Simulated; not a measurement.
Wanted: the native input for a run.

| Property | Result |
| --- | --- |
| Task | band structure |
| Functional | LDA |
| Potentials or basis | built-in PAW |
| Cutoff | 420 eV (not typed: the program's choice for these potentials) |
| k mesh | 6 × 6 × 6 |
| Occupations | fermi-dirac, width 0.05 eV |
| Spin | spin-orbit coupling, no magnetisation |
| Path | [["G", "X", "W", "K", "G", "L", "U", "W", "L", "K"], ["U", "X"]] |
| Points for each segment of the path | 14 |

The system is AlAs.

```
As Al
1.0
     0.00000    2.83040    2.83040
     2.83040    0.00000    2.83040
     2.83040    2.83040    0.00000
As Al
1 1
Cartesian
  4.2456 4.2456 4.2456
  0.0000 0.0000 0.0000
```

One way to write it, as run:

input.yaml

```yaml
crystal:
  lattice:
    - [0.0, 2.8304, 2.8304]
    - [2.8304, 0.0, 2.8304]
    - [2.8304, 2.8304, 0.0]
  atoms:
    - { symbol: As, position: [0.75, 0.75, 0.75] }
    - { symbol: Al, position: [0.0, 0.0, 0.0] }
hamiltonian:
  xc: lda
  pseudopotentials: { kind: paw_fr }
magnetization:
  noncollinear: true
  spin_orbit: true
kpoints:
  mp_grid: { grid: [6, 6, 6] }
  band_path:
    path:
      - [[0.0, 0.0, 0.0], [0.5, 0.0, 0.5], [0.5, 0.25, 0.75], [0.375, 0.375, 0.75], [0.0, 0.0, 0.0], [0.5, 0.5, 0.5], [0.625, 0.25, 0.625], [0.5, 0.25, 0.75], [0.5, 0.5, 0.5], [0.375, 0.375, 0.75]]
      - [[0.625, 0.25, 0.625], [0.5, 0.0, 0.5]]
    npoints: 14
scf:
  occupations: { method: fermi_dirac, width: 0.05 }
  n_extra_bands: 6
output:
  forces: true
  stress: true
  eigenvalues: true
  fatbands: false
  write_density: true
  write_potential: true
  elf: true
  volumetric_format: npy
```

Potentials or basis: built-in PAW.

Command:

```sh
$ dft run input.yaml --threads 2 --pin off --max-ram 5632MiB --backend cpu --events-out ev --progress --plain --runs-dir out
```

Results of the run:

The pressure is -1.2 GPa. The band gap on the k mesh is 1.24 eV, indirect (least direct gap 1.75 eV). The band gap along the path is 1.24 eV, indirect (least direct gap 1.75 eV).

Caveat: the PAW data sets come from PBE, with cores solved anew for the run's functional, which leaves a small shift of forces and pressure.

Wall time 24 s on 2 threads of Intel(R) Xeon(R) Processor @ 2.50GHz (Skylake/Cascade Lake), with other jobs on the host, peak memory 0.46 GiB.
